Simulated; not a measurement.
**Formation energy of FePt3**

Computed with an electronic-structure code (plane waves, PAW, 420 eV cutoff): PBE, scalar-relativistic, collinear spin, 10×10×5 k-mesh, Gaussian smearing of 0.05 eV; PAW files: the program's generated set soft_2.

The chain of runs began from a cell as deposited in COD, expanded in volume.

The structure is tetragonal, space group P4/mmm (No. 123). The conventional cell has a = 3.912 Å, b = 3.912 Å, c = 3.892 Å, α = 90.00°, β = 90.00°, γ = 90.00°. Fe (site symmetry 4/mmm) has 12 Pt at 2.76 to 2.77 Å as nearest neighbours. Pt (site symmetry 4/mmm) has 8 Pt at 2.76 Å and 4 Fe at 2.77 Å as nearest neighbours. Around Pt (site symmetry mmm) lie 4 Fe at 2.76 Å and 8 Pt at 2.76 to 2.77 Å. (Neighbours are counted to 15 % beyond the shortest distance.)

The elements were computed in their standard states with the same datasets, cutoff and functional. The compound's run is antiferromagnetic, with site spin moments Fe 3.31, -3.31 μB. Absolute energies hang on the potentials; compare differences alone.

Energy of the relaxed cell (8 atoms, smearing extrapolated to zero): -84100.785 eV. Elements, in eV/atom: Fe -4480.485, Pt -12523.011.

**Question.** What is the formation energy?

**Answer.** [-84100.785 − (2 × -4480.485 + 6 × -12523.011)] / 8 = -0.22 eV/atom, or -21 kJ per mole of atoms.

The value is for 0 K, without zero-point energy. A negative value shows stability against the elements alone, not against other compounds or structures.

For elements this heavy, spin–orbit coupling would shift levels and gaps; it isn't included here. The run wasn't fully tested for a lower electronic state. Site moments are of spin, integrated over atomic spheres.

Cost: the run behind this (8 atoms in its input, 2 SCF iterations) took 5 min of wall time on 4 threads of Arm Neoverse V2, with a peak memory of 5.6 GiB. Launch command: `dft run input.yaml --threads 4 --pin off --max-ram 7168MiB --backend cpu --events-out ev --progress --plain --runs-dir out`. The host was shared, and the program was a development build.
